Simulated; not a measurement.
Calculated with an electronic-structure code: ScRu, single run

Input:

```yaml
crystal:
  lattice:
    - [3.226171, 0.0, 0.0]
    - [0.0, 3.226171, 0.0]
    - [0.0, 0.0, 3.226171]
  atoms:
    - { symbol: Sc, position: [0.5, 0.5, 0.5] }
    - { symbol: Ru, position: [0.0, 0.0, 0.0] }
  symmetry: { tolerance: 0.0003 }
kpoints:
  mp_grid: { grid: [6, 6, 6], shift: [0, 0, 0] }
magnetization:
  spin_polarized: false
scf:
  occupations: { method: fermi_dirac }
hamiltonian:
  pseudopotentials: { kind: paw }
  xc: pbe
  dispersion: d3bjatm
basis:
  ecutwfc: 420
output:
  forces: true
  stress: true
  eigenvalues: true
```

Run with:

```bash
dft run input.yaml --threads 1 --pin off --max-ram 2560MiB --backend cpu --events-out ev --progress --plain --runs-dir out
```

Origin of the cell: a database entry, scaled a little.

The smearing width isn't typed, so it takes its default of 0.1 eV.

Output (shortened):

```
SCF iter   1: F=—  HF=-8016.570380 eV  Δρ=2.72e-3  dr2=9.81e-4
SCF iter   2: F=—  HF=-8016.570763 eV  Δρ=1.73e-3  dr2=9.27e-4
SCF iter   3: F=—  HF=-8016.570687 eV  Δρ=4.03e-4  dr2=4.50e-5
SCF iter   4: F=—  HF=-8016.570682 eV  Δρ=1.30e-4  dr2=5.85e-6
SCF iter   5: F=—  HF=-8016.570681 eV  Δρ=2.72e-5  dr2=2.98e-7
SCF iter   6: F=-8016.570681 eV  HF=-8016.570681 eV  Δρ=2.13e-6  dr2=1.84e-9
SCF 1 converged in 6 iterations: F = -8016.570681 eV  dr2 = 1.84e-9
SCF converged after 6 iterations
Free energy (F): -8016.570681 eV
Harris-Foulkes:  -8016.570681 eV  (|F-HF|=1.49e-9)
Internal energy: -8016.527142 eV  (E = F + TS)
E sigma→0 (E₀):  -8016.548911 eV
Entropy (-TS):   -0.043539 eV (-21.769 meV/atom)
Fermi energy:    15.736459 eV
--- Per-component energies (eV) ---
  E_band       = -244.879518
  E_kinetic    = 779.893203
  E_local      = -2241.807566  (includes V_loc(G=0)·N_el)
  E_nonlocal   = 427.053277
  E_hartree    = 749.530733
  E_xc         = -295.963616
  E_vxc        = -369.763721  (∫ρ·V_xc dr)
  E_paw        = -4417.163842  (= ΣΔE_a)
  E_vpaw       = -339.314253  (= ΣTr[D̂ρ^β])
  E_aug_tail   = -0.000177  (compensation charges beyond the density's cutoff)
  E_ewald      = -3017.120653
  E_disp       = -0.948500  (pairwise vdW)
  E_smearing   = -0.043539  (= −TS)
  Σ components = -8016.570681   (vs F -8016.570681, Δ=0.00e0)
--- Forces (eV/Å), atoms counted from 1 ---
  atom   1  Sc     0.000000    -0.000000     0.000000
  atom   2  Ru     0.000000    -0.000000     0.000000
  max |Σ_I F_I| component: 0.0 eV/Å
--- Stress (GPa, compression-positive) ---
       -6.120005       0.000000       0.000000
        0.000000      -6.120005       0.000000
        0.000000       0.000000      -6.120005
  P = ⅓ Tr σ = -6.1200 GPa (-61.200 kbar)
```

Caveats: no moments, though an odd count or open d shells may carry them; the k mesh is coarse if the cell is a metal.

Time: 0.65 s on 1 thread of Intel(R) Xeon(R) 6975P-C (Granite Rapids), with other jobs on the host, peak memory 0.32 GiB, from the program's own first density.
